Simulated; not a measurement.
AgSbO₃: gradients before and after relaxing the atoms

Start: a measured structure from the Crystallography Open Database (COD).

Space group Fd-3m:1 (No. 227); a = 10.2442 Å.

| site | Wyckoff | site symmetry | x | y | z |
| --- | --- | --- | --- | --- | --- |
| Ag | 16d | .-3m | 0.1250 | 0.1250 | 0.6250 |
| Sb | 16c | .-3m | 0.6250 | 0.6250 | 0.1250 |
| O | 48f | 2.mm | 0.9490 | 0.7500 | 0.2500 |

One atom of each set is listed; the run and its k-mesh use a cell of 20 atoms with edges of 7.24, 7.24, 7.24 Å.

Level of theory: DFT, PBE, plane waves and PAW, scalar-relativistic, 420 eV cutoff, Γ-centred 4×4×4 k-points, Fermi–Dirac smearing 0.02 eV.

The largest force at the start is 0.46 eV/Å. Relaxing the ions at fixed cell moves them by 0.034 Å at most (atom 11, O) and 0.026 Å rms. End positions:

Ag (0.1250, 0.1250, 0.6250)
Sb (0.6250, 0.6250, 0.1250)
O (0.9523, 0.7500, 0.2500)

```tsv
site	moved (Å)	first shell before	first shell after	V_zz before (10²¹ V/m²)	η before
Ag	0.000	6 O at 2.56 Å	6 O at 2.53 Å	15.76	0.00
Sb	0.000	6 O at 1.96 Å	6 O at 1.98 Å	-1.09	0.00
O	0.034	2 Sb at 1.96 Å, angle 135°	2 Sb at 1.98 Å, angle 133°	9.61	0.81
```

(1) What are V_zz and η after the relaxation?

Results:

(1) 

```csv
site,V_zz after,η after,change of V_zz
Ag,16.12,0.00,+0.36
Sb,-0.055,0.00,+1.03
O,9.29,0.95,-0.32
```

The largest change of V_zz is on Sb, from -1.09 to -0.055. In per cent, |V_zz| changes by +2 on Ag, -95 on Sb, -3 on O (all sites that start above 0.5).

Without spin–orbit coupling (the program notes it for Ag and Sb) the gradients can shift by some per cent, and by up to a factor of two, as the program warns. With these PAW files V_zz is typically within 2 to 3 % of all-electron values, but misses above 10 % occur on Sb.
Before: At this cell the PBE pressure is 9 GPa, so with PBE the cell would grow if it were relaxed.
After: At this cell the PBE pressure is 8 GPa, so with PBE the cell would grow if it were relaxed. With a gap of 0.4 eV on this mesh, small gradients can still move by 0.1 × 10²¹ V/m² or more as the k-mesh gets denser.

Cost: of two timed runs behind this (inputs of 20 atoms), the shorter took 35 s of wall time and the longer 55 s, on one thread of Arm Neoverse V1. Launch command: `dft run input.yaml --threads 1 --pin off --max-ram 3072MiB --backend cpu --events-out ev --progress --plain --runs-dir out`. The hosts were shared, so the times are rough. The program was a development build.
